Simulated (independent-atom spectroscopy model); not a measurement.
## Electron backscattering and penetration of NaHg

Material: NaHg, density 7.349 g/cm³ (from a cell in the Crystallography Open Database). Monte Carlo simulation with 6000 electron tracks, free-atom Dirac elastic cross sections and the Joy-Luo stopping power; no straggling, secondaries or channelling.

Input settings:

```yaml
task: "sem"
elements: ["Na", "Hg"]
counts: [1, 1]
density: 7.349   # g/cm^3
beam_energy: [3, 5, 25]   # keV
tilt: 70   # deg
```

Beam tilt 70° from the normal.

| beam (keV) | backscatter coefficient | mean exit energy / beam energy | depth holding 99 % of tracks (nm) | median deposition depth (nm) | radius holding 90 % of exits (nm) |
| --- | --- | --- | --- | --- | --- |
| 3 | 0.63 | 0.78 | 72 | 14 | 44 |
| 5 | 0.65 | 0.80 | 150 | 32 | 87 |
| 25 | 0.68 | 0.86 | 1700 | 430 | 880 |

Run: 0.41 s of CPU time on 1 thread of Intel(R) Xeon(R) Processor @ 2.60GHz (shared host), peak memory 0.87 GiB.
